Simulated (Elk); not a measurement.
An Elk run on CeZn with settings drawn from a wide range, so not all are converged; totals and levels move with the basis, and no second program has checked them. These are results of DFT, AM05, all-electron APW+lo, Dirac cores, scalar-relativistic bands in Elk 11.2.3 with local patches, not measurements. Elk's input is in atomic units.

Command: `OMP_NUM_THREADS=1 elk`

```
tasks
  0
  110
  115
  15
  21
  33
  43
  53
  73

xctype
  30

rgkmax
  7

gmaxvr
  16

lmaxapw
  9

lmaxo
  6

lmaxi
  2

nrmtscf
  1.5

nempty
  6

epspot
  1e-07

epsengy
  1e-05

maxscl
  100

swidth
  0.008

stype
  3

lradstp
  4

mixtype
  3

hmaxvr
  6

reducebf
  0.5

spinpol
  .true.

tforce
  .false.

autolinengy
  .true.

sppath
  './'

avec
  7.08399703709 0.00000000000 0.00000000000
  0.00000000000 7.08399703709 0.00000000000
  0.00000000000 0.00000000000 7.08399703709

atoms
  2
  'Ce.in'
  1
  0.500000000000 0.500000000000 0.500000000000   0.000 0.000 -0.200
  'Zn.in'
  1
  0.000000000000 0.000000000000 0.000000000000   0.000 0.000 0.000

ngridk
  9 9 9

plot1d
  8 30
  0.0000000000 0.0000000000 0.0000000000
  0.0000000000 0.5000000000 0.0000000000
  0.5000000000 0.5000000000 0.0000000000
  0.0000000000 0.0000000000 0.0000000000
  0.5000000000 0.5000000000 0.5000000000
  0.0000000000 0.5000000000 0.0000000000
  0.5000000000 0.5000000000 0.5000000000
  0.5000000000 0.5000000000 0.0000000000

plot3d
  0 0 0
  1 0 0
  0 1 0
  0 0 1
  19 19 19
```

Muffin-tin radii in the species files: Zn 2.04, Ce 2.38 bohr.

The cell comes from COD entry 9008826, which wasn't checked; take it as a given geometry. The listed cell was then made from it by scaling, straining or moving an atom.

Problem. What does the run give?

Solution. It refused before any iteration.
```
Error(init0): requested spin-polarised run with spin-unpolarised
 exchange-correlation functional
```

Time and hardware: the Elk run behind this (2 atoms in its input) lasted 0.02 s of wall time on one thread (processor not recorded).
